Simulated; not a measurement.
**MgPd (Pm-3m), a vibration from a frozen displacement**

Method: DFT r2SCAN, scalar-relativistic, plane waves, PAW. The runs took a 500 eV cutoff, a Γ-centred 16×16×16 mesh and Gaussian smearing (0.15 eV). No spin polarisation. Energies are free energies at this smearing, counted from the undisturbed cell; pressure is positive in compression.

Reference structure (as given, not relaxed at this level; it stands at -0.5 GPa, and it needn't be the usual structure):

```xyz
2
Lattice="3.1600 0.0000 0.0000 0.0000 3.1600 0.0000 0.0000 0.0000 3.1600" Properties=species:S:1:pos:R:3 pbc="T T T"
Mg    0.0000    0.0000    0.0000
Pd    1.5800    1.5800    1.5800
```

Every Mg atom is moved by x along the Cartesian unit vector (-0.577, -0.577, -0.577); the cell and all other atoms stay fixed. The cell's volume is 31.55 Å³; the moved atoms weigh 24.305 u together and the others 106.420 u.

```csv
x (Å),ΔE (meV/cell),total force on the moved atoms along the move (eV/Å),pressure (GPa)
-0.1000,21.36,0.4309,-0.2033
-0.0500,5.31,0.2127,-0.4604
0.0000,0.00,0.0000,-0.5457
0.0250,1.32,-0.1060,-0.5244
0.0750,11.97,-0.3208,-0.3535
```

Question: What frequency belongs to this motion?

Answer: The force constant is k = −dF/dx = 4.245 eV/Å², from the parabola through x = -0.0500, 0 and 0.0250. In every cell the moved atoms swing against the rest, so the mass is μ = m₁m₂/(m₁ + m₂) = 19.786 u, and ν̃ = 521.5 cm⁻¹ × √(|k|/μ) = 242 cm⁻¹. To first order in x, and within 1 %, the force on every atom lies along the move and, within each of the two groups, in proportion to the atom's mass, so this is itself a mode at the zone centre of this cell.

Question: How far does the harmonic law reach?

Answer: At x = -0.100 Å, kx²/2 = 21.22 meV against the computed 21.36 meV (+0.6 %): the well is still close to harmonic there.

In a metal these slopes depend on the k mesh and the smearing.

Run times: 5 of the runs behind this (r2SCAN single point; inputs of 2 atoms) needed 12 to 18 s of wall time each (median 18 s), on one thread of Arm Neoverse V2 (where recorded). Some hosts were shared, so the times are rough. The program was a development build.
